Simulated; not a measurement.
**NbRh: the effect of functional**

The system is NbRh.

```
Rh Nb
1.0
     2.89774    0.00000    0.00000
     0.00000    2.89774    0.00000
     0.00000    0.00000    3.88371
Rh Nb
1 1
Direct
  0.50000 0.50000 0.50000
  0.00000 0.00000 0.00000
```

The cell isn't the ideal one: volume scaled by 1.06.

Alike in all runs:

```yaml
Program: an electronic-structure code
Task: single point
Potentials_or_basis: built-in PAW
k_mesh: 9 × 9 × 7
Occupations: fermi-dirac, width 0.05 eV
Spin: no spin polarisation
```

One run gave: pressure -9.3 GPa. Which functional did it use?
A. r2SCAN
B. LDA
C. PBEsol

A.

```csv
functional,cutoff,pressure (GPa)
LDA,420 eV (not typed: the program's choice for these potentials),-17.8
PBEsol,420 eV (not typed: the program's choice for these potentials),-13.2
r2SCAN,500 eV (not typed: the program's choice for these potentials),-9.3
```

Caveats: the PAW data sets come from PBE, with cores solved anew for the run's functional, which leaves a small shift of forces and pressure.

Wall-clock times with 2 atoms in the input: LDA single point, 1.2 s; PBEsol single point, 1.3 s; r2SCAN single point, 4.5 s. They ran on 2 threads of AMD EPYC (Zen 3). Each time covers all that its run computed. The hosts were shared, so the times are rough. The program was a development build.
